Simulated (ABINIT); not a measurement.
# Nb (Im-3m) in ABINIT: notebook, part 2 of 2

ABINIT 10.8.3 (patched build).

## 5. Band structure, BLYP, spin-orbit coupling, no magnetisation

Contents of run.abi:

```
# Datasets: ground state, then fixed potential
ndtset 2

# Pseudopotentials
pp_dirpath "./"
pseudos "Nb.GGA_PBE-JTH.xml"

# Structure
acell 2.8820459413 2.8820459413 2.8820459413 Angstrom
rprim
    -0.5773502692     0.5773502692     0.5773502692
     0.5773502692    -0.5773502692     0.5773502692
     0.5773502692     0.5773502692    -0.5773502692
ntypat 1
znucl 41
natom 1
typat 1
xred
     0.0000000000     0.0000000000     0.0000000000

# Plane-wave basis
ecut 15.0
pawecutdg 30.0

# Exchange and correlation
ixc -106131

# Bands and occupations
occopt 3
tsmear 0.05 eV

# Spin
nspinor 2
nspden 1
pawspnorb 1

# SCF cycle
nstep 100

# Output
iomode 3
prtwf 0
prteig 0
prtebands 0
enunit 1
prtden1 1

# Dataset 1
kptopt1 4
ngkpt1 11 11 11
nshiftk1 1
shiftk1 0.0 0.0 0.0
nband1 22
tolvrs1 1.0e-9

# Dataset 2: bands along G-H-N-G-P-H
iscf2 -2
getden2 1
nband2 30
nbdbuf2 2
tolwfr2 1.0e-12
kptopt2 -5
ndivsm2 8
prteig2 1
kptbounds2
     0.0000000000     0.0000000000     0.0000000000
     0.5000000000    -0.5000000000     0.5000000000
     0.0000000000     0.0000000000     0.5000000000
     0.0000000000     0.0000000000     0.0000000000
     0.2500000000     0.2500000000     0.2500000000
     0.5000000000    -0.5000000000     0.5000000000
```

Potentials or basis: JTH PAW PBE v2.0.

The run is started by

```sh
abinit run.abi > log 2>&1
```

run.abo:

```text
.Version 10.8.3 of ABINIT
 DATASET    1 : space group I4 3 2 (#211); Bravais cI (body-center cubic)
================================================================================
 Values of the parameters that define the memory need for DATASET  1.
     intxc =       0    ionmov =       0      iscf =      17    lmnmax =      18
     lnmax =       6     mgfft =      20  mpssoang =       3    mqgrid =    3001
     natom =       1  nloc_mem =       2    nspden =       1   nspinor =       2
    nsppol =       1      nsym =      24    n1xccc =       1    ntypat =       1
    occopt =       3   xclevel =       2
       mpw =         370          nfft =        8000          nkpt =          66
 PAW method is used; the additional fine FFT grid is defined by:
   mgfftf=        30    nfftf =     27000
================================================================================
================================================================================

 DATASET    2 : space group I4 3 2 (#211); Bravais cI (body-center cubic)
================================================================================
 Values of the parameters that define the memory need for DATASET  2.
     intxc =       0    ionmov =       0      iscf =      -2    lmnmax =      18
     lnmax =       6     mgfft =      20  mpssoang =       3    mqgrid =    3001
     natom =       1  nloc_mem =       2    nspden =       1   nspinor =       2
    nsppol =       1      nsym =      24    n1xccc =       1    ntypat =       1
    occopt =       3   xclevel =       2
       mpw =         370          nfft =        8000          nkpt =          48
 PAW method is used; the additional fine FFT grid is defined by:
   mgfftf=        30    nfftf =     27000
================================================================================
================================================================================

--------------------------------------------------------------------------------
------------- Echo of variables that govern the present computation ------------
--------------------------------------------------------------------------------
 -outvars: echo values of preprocessed input variables --------
            acell      5.4462775113E+00  5.4462775113E+00  5.4462775113E+00 Bohr
              amu      9.29063800E+01
             ecut      1.50000000E+01 Hartree
           enunit           1
           getden1          0
           getden2          1
             iscf1         17
             iscf2         -2
                       outvar_i_n : Printing only first  50 k-points.
              ixc     -106131
           jdtset        1    2
                       outvar_i_n : Printing only first  50 k-points.
           kptopt1          4
           kptopt2         -5
         kptrlatt       11    0    0      0   11    0      0    0   11
          kptrlen1     5.99090526E+01
          kptrlen2     3.00000000E+01
            natom           1
            nband1         22
            nband2         30
           nbdbuf1          0
           nbdbuf2          2
           ndtset           2
           ndivsm1          0
           ndivsm2          8
            ngfft          20      20      20
          ngfftdg          30      30      30
             nkpt1         66
             nkpt2         48
          nspinor           2
            nstep         100
[... 722 lines left out ...]
  6.8380E-01  6.8380E-01  7.0674E-01  7.0674E-01  7.1004E-01  7.1004E-01
  8.4673E-01  8.4673E-01  8.6461E-01  8.6461E-01  8.7127E-01  8.7127E-01
  1.1986E+00  1.1986E+00  1.2602E+00  1.2602E+00  1.2603E+00  1.2603E+00
 Non-SCF case, kpt   48 (  0.50000 -0.50000  0.50000), residuals and eigenvalues=
  2.07E-13  6.51E-13  2.00E-13  3.69E-13  4.56E-13  6.70E-13  4.24E-13  7.79E-13
  2.44E-13  4.17E-13  5.36E-13  5.87E-13  2.40E-13  2.74E-13  5.55E-14  3.13E-13
  5.48E-13  7.56E-13  4.69E-13  9.18E-13  1.16E-13  3.70E-13  3.56E-13  7.15E-13
  7.40E-13  4.42E-13  4.18E-13  2.35E-13  1.63E-13  8.17E-12
 -1.4693E+00 -1.4693E+00 -6.5894E-01 -6.5894E-01 -5.8540E-01 -5.8540E-01
 -5.8540E-01 -5.8540E-01  3.8806E-01  3.8806E-01  3.8806E-01  3.8806E-01
  7.1259E-01  7.1259E-01  7.1259E-01  7.1259E-01  7.1856E-01  7.1856E-01
  8.3472E-01  8.3472E-01  8.5700E-01  8.5700E-01  8.5700E-01  8.5700E-01
  1.1822E+00  1.1822E+00  1.2669E+00  1.2669E+00  1.2669E+00  1.2669E+00

--- !ResultsGS
iteration_state: {dtset: 2, }
comment   : Summary of ground state results
lattice_vectors:
- [ -3.1444098,   3.1444098,   3.1444098, ]
- [  3.1444098,  -3.1444098,   3.1444098, ]
- [  3.1444098,   3.1444098,  -3.1444098, ]
lattice_lengths: [   5.44628,    5.44628,    5.44628, ]
lattice_angles: [109.471, 109.471, 109.471, ] # degrees, (23, 13, 12)
lattice_volume:   1.2435905E+02
convergence: {deltae:  0.000E+00, res2:  0.000E+00, residm:  9.964E-13, diffor:  0.000E+00, }
etotal    :  -5.74840365E+01
entropy   :   0.00000000E+00
fermie    :   5.17308846E-01
cartesian_stress_tensor: null
pressure_GPa: null
xred      :
- [  0.0000E+00,   0.0000E+00,   0.0000E+00, Nb]
cartesian_forces: null
force_length_stats: {min: null, max: null, mean: null, }
...

 Integrated electronic density in atomic spheres:
 ------------------------------------------------
 Atom  Sphere_radius  Integrated_density
    1        2.22094         10.17922636

================================================================================

 ----iterations are completed or convergence reached----

 Mean square residual over all n,k,spin=   45.917E-14; max=  99.635E-14
 reduced coordinates (array xred) for    1 atoms
       0.000000000000      0.000000000000      0.000000000000

 cartesian coordinates (angstrom) at end:
    1      0.00000000000000     0.00000000000000     0.00000000000000
 length scales=  5.446277511341  5.446277511341  5.446277511341 bohr
              =  2.882045941300  2.882045941300  2.882045941300 angstroms
 Eigenvalues (   eV  ) for nkpt=  48  k points:
 kpt#   1, nband= 30, wtk=  1.00000, kpt=  0.0000  0.0000  0.0000 (reduced coord)
 -40.36145  -40.36145  -17.15686  -17.15686  -15.01851  -15.01851  -15.01851  -15.01851
   8.37902    8.37902   14.36281   14.36281   14.36281   14.36281   14.47252   14.47252
  17.25100   17.25100   17.25100   17.25100   28.40672   28.40672   28.40672   28.40672
  28.40672   28.40672   39.06834   39.06834   39.06834   39.06834
 kpt#   2, nband= 30, wtk=  1.00000, kpt=  0.0455 -0.0455  0.0455 (reduced coord)
 -40.35227  -40.35227  -17.17708  -17.17708  -15.05012  -15.05012  -15.03476  -15.03476
   8.54593    8.54593   14.34688   14.34688   14.38946   14.38946   14.50555   14.50555
  17.01038   17.01038   17.33350   17.33350   28.63409   28.63409   28.69284   28.69284
  28.69443   28.69443   37.08215   37.08215   39.34575   39.34575
 kpt#   3, nband= 30, wtk=  1.00000, kpt=  0.0909 -0.0909  0.0909 (reduced coord)
 -40.32676  -40.32676  -17.23753  -17.23753  -15.14203  -15.14203  -15.08687  -15.08687
   9.02464    9.02464   14.32088   14.32088   14.38972   14.38972   14.70307   14.70307
  16.36590   16.36590   17.56400   17.56400   29.22384   29.22384   29.50534   29.50534
  29.51169   29.51169   34.31045   34.31045   40.18782   40.23258
 kpt#   4, nband= 30, wtk=  1.00000, kpt=  0.1364 -0.1364  0.1364 (reduced coord)
 -40.28731  -40.28731  -17.32950  -17.32950  -15.27464  -15.27464  -15.16972  -15.16972
[... 209 lines left out ...]
 -40.00266  -40.00266  -17.89668  -17.89668  -15.94660  -15.94660  -15.82571  -15.82571
  10.96459   10.96459   10.97409   10.97409   17.00961   17.00961   18.85434   18.85434
  18.88322   18.88322   23.64492   23.64492   24.02699   24.02699   24.27779   24.27779
  33.81600   33.81600   33.83182   33.83182   33.84445   33.84445
 kpt#  47, nband= 30, wtk=  1.00000, kpt=  0.4750 -0.4250  0.4750 (reduced coord)
 -39.98656  -39.98656  -17.92132  -17.92132  -15.93422  -15.93422  -15.90299  -15.90299
  10.66333   10.66333   10.66579   10.66579   18.60706   18.60706   19.23146   19.23146
  19.32112   19.32112   23.04078   23.04078   23.52734   23.52734   23.70837   23.70837
  32.61451   32.61451   34.29185   34.29185   34.29572   34.29572
 kpt#  48, nband= 30, wtk=  1.00000, kpt=  0.5000 -0.5000  0.5000 (reduced coord)
 -39.98077  -39.98077  -17.93061  -17.93061  -15.92946  -15.92946  -15.92946  -15.92946
  10.55955   10.55955   10.55955   10.55955   19.39045   19.39045   19.39045   19.39045
  19.55291   19.55291   22.71400   22.71400   23.32026   23.32026   23.32026   23.32026
  32.16954   32.16954   34.47300   34.47300   34.47300   34.47300

== END DATASET(S) ==============================================================
================================================================================

 -outvars: echo values of variables after computation  --------
            acell      5.4462775113E+00  5.4462775113E+00  5.4462775113E+00 Bohr
           etotal1    -5.7484036544E+01
            fcart1    -0.0000000000E+00 -0.0000000000E+00 -0.0000000000E+00
            rprim     -5.7735026920E-01  5.7735026920E-01  5.7735026920E-01
                       5.7735026920E-01 -5.7735026920E-01  5.7735026920E-01
                       5.7735026920E-01  5.7735026920E-01 -5.7735026920E-01
           strten1    -9.5367330163E-05 -9.5367330163E-05 -9.5367330163E-05
                       0.0000000000E+00  0.0000000000E+00  0.0000000000E+00
 Calculation completed.
```

Results:

| Item | Value |
| --- | --- |
| Free energy | -1564.2203 eV |
| Band gap on the k mesh | none (metal or under the smearing width) |
| Valence electrons inside the program's atomic spheres | Nb 10.18 (radii [1.1753] Å) |

Levels at the corners of the path, in eV from the Fermi level:
| point | band 8 | band 9 | band 10 | band 11 | band 12 | band 13 | band 14 | band 15 | band 16 | band 17 |
| --- | --- | --- | --- | --- | --- | --- | --- | --- | --- | --- |
| Γ | -29.10 | -5.70 | -5.70 | 0.29 | 0.29 | 0.29 | 0.29 | 0.40 | 0.40 | 3.17 |
| H | -30.01 | -3.52 | -3.52 | -3.52 | -3.52 | 5.31 | 5.31 | 5.31 | 5.31 | 5.48 |
| N | -29.27 | -3.55 | -3.55 | -1.60 | -1.60 | 2.41 | 2.41 | 3.16 | 3.16 | 3.82 |
| Γ | -29.10 | -5.70 | -5.70 | 0.29 | 0.29 | 0.29 | 0.29 | 0.40 | 0.40 | 3.17 |
| P | -29.77 | -1.11 | -1.11 | -0.97 | -0.97 | -0.97 | -0.97 | 3.94 | 3.94 | 3.94 |
| H | -30.01 | -3.52 | -3.52 | -3.52 | -3.52 | 5.31 | 5.31 | 5.31 | 5.31 | 5.48 |

Caveat: the cutoff is too short for stress, so the log's stress isn't used; the PAW data sets were made with another functional, which shifts forces and pressure a little.

## 6. Band structure, RPBE

run.abi: that of step 5 with these lines changed.

```diff
@@ -8,7 +8,7 @@
 # Structure
-acell 2.8820459413 2.8820459413 2.8820459413 Angstrom
+acell 3*1.0 Angstrom
 rprim
-    -0.5773502692     0.5773502692     0.5773502692
-     0.5773502692    -0.5773502692     0.5773502692
-     0.5773502692     0.5773502692    -0.5773502692
+    -1.6639500000     1.6639500000     1.6639500000
+     1.6639500000    -1.6639500000     1.6639500000
+     1.6639500000     1.6639500000    -1.6639500000
 ntypat 1
@@ -25,3 +25,3 @@
 # Exchange and correlation
-ixc -106131
+ixc 15
 
@@ -29,8 +29,3 @@
 occopt 3
-tsmear 0.05 eV
-
-# Spin
-nspinor 2
-nspden 1
-pawspnorb 1
+tsmear 0.00183747
 
@@ -44,7 +39,9 @@
 prtebands 0
-enunit 1
 prtden1 1
+prtvha1 1
+prtvclmb1 1
+prtpot1 1
 
 # Dataset 1
-kptopt1 4
+kptopt1 1
 ngkpt1 11 11 11
@@ -52,3 +49,3 @@
 shiftk1 0.0 0.0 0.0
-nband1 22
+nband1 11
 tolvrs1 1.0e-9
@@ -58,3 +55,3 @@
 getden2 1
-nband2 30
+nband2 15
 nbdbuf2 2
@@ -64,2 +61,3 @@
 prteig2 1
+prtvol2 -3
 kptbounds2
```

Potentials or basis: JTH PAW PBE v2.0.

The run is started by

```sh
abinit run.abi > log 2>&1
```

It converged, with:

| Quantity | Value |
| --- | --- |
| Free energy | -1563.3545 eV |
| Band gap on the k mesh | none (metal or under the smearing width) |
| Valence electrons inside the program's atomic spheres | Nb 10.13 (radii [1.1753] Å) |

Levels at the corners of the path, in eV from the Fermi level:
| point | band 4 | band 5 | band 6 | band 7 | band 8 | band 9 |
| --- | --- | --- | --- | --- | --- | --- |
| Γ | -29.74 | -5.83 | 0.41 | 0.41 | 0.41 | 3.24 |
| H | -30.60 | -3.56 | -3.56 | 5.47 | 5.47 | 5.47 |
| N | -29.75 | -3.58 | -1.56 | 2.20 | 3.26 | 3.92 |
| Γ | -29.74 | -5.83 | 0.41 | 0.41 | 0.41 | 3.24 |
| P | -30.38 | -1.05 | -1.05 | -1.05 | 4.05 | 4.05 |
| H | -30.60 | -3.56 | -3.56 | 5.47 | 5.47 | 5.47 |

Caveat: the cutoff is too short for stress, so the log's stress isn't used; the PAW data sets were made with another functional, which shifts forces and pressure a little.

## 7. Equation of state, AM05

Contents of run.abi:

```
# Datasets: one volume each
ndtset 7
getwfk -1
scalecart1 3*0.9795861087
scalecart2 3*0.9864848297
scalecart3 3*0.9932883884
scalecart4 3*1.0000000000
scalecart5 3*1.0066227096
scalecart6 3*1.0131594038
scalecart7 3*1.0196128224

# Pseudopotentials
pp_dirpath "./"
pseudos "Nb.GGA_PBE-JTH.xml"

# Structure
acell 3*1.0 Angstrom
rprim
    -1.6639500000     1.6639500000     1.6639500000
     1.6639500000    -1.6639500000     1.6639500000
     1.6639500000     1.6639500000    -1.6639500000
ntypat 1
znucl 41
natom 1
typat 1
xred
     0.0000000000     0.0000000000     0.0000000000

# Plane-wave basis
ecut 408.170794 eV
pawecutdg 30.0

# k points
kptopt 1
ngkpt 11 11 11
nshiftk 1
shiftk 0.0 0.0 0.0

# Exchange and correlation
ixc -120135

# Bands and occupations
nband 11
occopt 3
tsmear 0.05 eV

# SCF cycle
nstep 100
tolvrs 1.0e-9

# Output
iomode 3
prtwf 1
prtden 0
prteig 0
prtebands 0
enunit 2
```

The run is started by

```sh
abinit run.abi > log 2>&1
```

Results (log left out):

| Property | Result |
| --- | --- |
| Equilibrium volume | 17.56 Å³/atom |
| Bulk modulus | 183 GPa |
| Pressure derivative of the bulk modulus | 3.5 |

Energy against volume, from the lowest point:
| volume (Å³/atom) | energy (meV/atom) |
| --- | --- |
| 17.322 | 1.31 |
| 17.691 | 0.00 |
| 18.060 | 7.45 |
| 18.428 | 22.41 |
| 18.797 | 44.58 |
| 19.165 | 73.22 |
| 19.534 | 107.66 |

Caveat: the cutoff is too short for stress, so the log's stress isn't used; pressures at fixed basis lie under the slope of the energies; the PAW data sets were made with another functional, which shifts forces and pressure a little.

## 8. Overview

| task | level | spin | dispersion computed by | gap on the mesh (eV) |
| --- | --- | --- | --- | --- |
| equation of state | AM05+D4 | off | dftd4 4.3.1 | - |
| band structure | SOGGA | off | - | none |
| equation of state | BP86+D3(BJ) | off | - | - |
| band structure | BLYP | SOC, no magnetisation | - | none |
| band structure | RPBE | off | - | none |
| equation of state | AM05 | off | - | - |

Alike in all rows: potentials or basis JTH PAW PBE v2.0; cell as given; k mesh 11 × 11 × 11; cutoff (eV) 408; smearing fermi-dirac 0.05 eV.

Caveats: the PAW data sets were made with another functional, which shifts forces and pressure a little; pressures at fixed basis lie under the slope of the energies (some runs); the minimum lies near or beyond the end of the volumes run (some runs); the fit is doubtful: noisy points or a state that changes with volume (some runs).

Absolute energies hang on the potentials; compare differences alone.

## 9. Comparison with measurements

Step 7. Against the measured bulk modulus of Nb, 169 GPa (quoted in “Pressure effects on the electronic structure and superconductivity of (TaNb)0.67(HfZrTi)0.33 high entropy alloy”, 2019, arxiv:1910.08312), the calculated 183 GPa is off by +8.3 %. The fit is for a static lattice scaled at fixed shape and fixed fractional positions.
